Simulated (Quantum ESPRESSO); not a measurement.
BW under changes of volume

One of the cells (10.376 Å³/atom); the others are scaled copies at fixed shape and fractional positions:

```
CELL_PARAMETERS angstrom
1.58091 -4.24112 0.00000
1.58091 4.24112 0.00000
0.00000 0.00000 3.09513
ATOMIC_POSITIONS crystal
W 0.14461 0.85539 0.25000
W 0.85539 0.14461 0.75000
B 0.43898 0.56102 0.25000
B 0.56102 0.43898 0.75000
```

The cell comes from a database or a generator and needn't be the stable form of this composition.

```yaml
Program: Quantum ESPRESSO 7.5
Functional: LDA
Potentials_or_basis: GBRV 1.5 LDA
Cutoff: 762 eV
Density_cutoff: 6095 eV
k_mesh: 9 × 9 × 9
Occupations: fermi-dirac, width 0.05 eV
Spin: no spin polarisation
```

```tsv
volume (Å³/atom)	energy over the lowest point (meV/atom)	pressure (GPa)	largest force (eV/Å)
9.754	15.96	14.7	0.195
9.961	2.58	5.9	0.126
10.169	0.00	-2.0	0.061
10.376	7.15	-9.1	0.017
10.584	?	?	?
10.791	46.78	-21.2	0.110
10.999	77.59	-26.4	0.160
```

Q: What does the run at 10.584 Å³/atom give?

A: Energy over the lowest point 23.03 meV/atom; pressure -15.5 GPa; largest force 0.056 eV/Å.

Worked out: A Birch-Murnaghan fit of order 3 (a polynomial in V^(-2/3)) to the other rows has its minimum at 10.12 Å³/atom with B0 = V·E''(V) = 376 GPa and B' = 4.3 at fixed shape and positions, which overstates the stiffness. It gives 23.10 meV/atom at 10.584 Å³/atom, against the run's 23.03, and -dE/dV = -15.4 GPa, against -15.5.

Energies are extrapolated to zero smearing.

Time and hardware: 7 timed runs behind this (LDA single point; inputs of 4 atoms) needed 49 to 63 s of wall time each (median 60 s), on 2 MPI ranks of Arm Neoverse V2. Launch command: `OMP_NUM_THREADS=1 mpirun -n 2 pw.x -nk 2 -in pw.in > pw.out`. The hosts were shared, so the times are rough.
